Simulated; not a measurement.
**Structures of AlP: which is lowest?**

Plane-wave DFT with scalar-relativistic PAW potentials, cutoff 420 eV, Γ-centred meshes chosen by cell and gap, Gaussian smearing with energies taken to zero width. Every cell was relaxed (cell and atoms) in a run of its own, within the symmetry of its start. Functional: PBE+D3(BJ).

Relaxed structures (starts from databases or built by putting these elements on another compound's sites):
A. F-43m, 2 atoms in the computed cell, a = 5.452 Å; sites (symmetry × multiplicity) Al -43m × 4, P -43m × 4; start: database
B. P6_3mc, 4 atoms in the computed cell, a = 3.848 Å, c = 6.321 Å; sites (symmetry × multiplicity) Al 3m. × 2, P 3m. × 2; start: database

Question: Rank them by energy. Could pressure change the order?

Answer:
| structure | group | E − E(lowest) (meV/atom) | V (Å³/atom) | gap on mesh (eV) |
| --- | --- | --- | --- | --- |
| A | F-43m | 0.0 | 20.26 | 1.57 |
| B | P6_3mc | 4.0 | 20.26 | 1.94 |

A is lowest, 4 meV/atom under B. The two lowest differ in volume by under 3 %, too little for a first-order estimate of what pressure does to that pair (other pairs aren't weighed here); with rigid cells even 3 % in favour of the higher one would need about 1 GPa. Other structures may lie lower than all of these, and vibrations aren't counted.

Cost: of two timed runs behind this (PBE+D3(BJ) cell relaxation; inputs of 2 to 4 atoms), the shorter took 2.4 s of wall time and the longer 19 s, on 2 threads of Arm Neoverse V1 or Intel Xeon at 2.7 GHz. Launch command of the longer: `dft run input.yaml --threads 2 --pin off --max-ram 5120MiB --backend cpu --events-out ev --progress --plain --runs-dir out`. The hosts were shared with other jobs. The program was a development build.
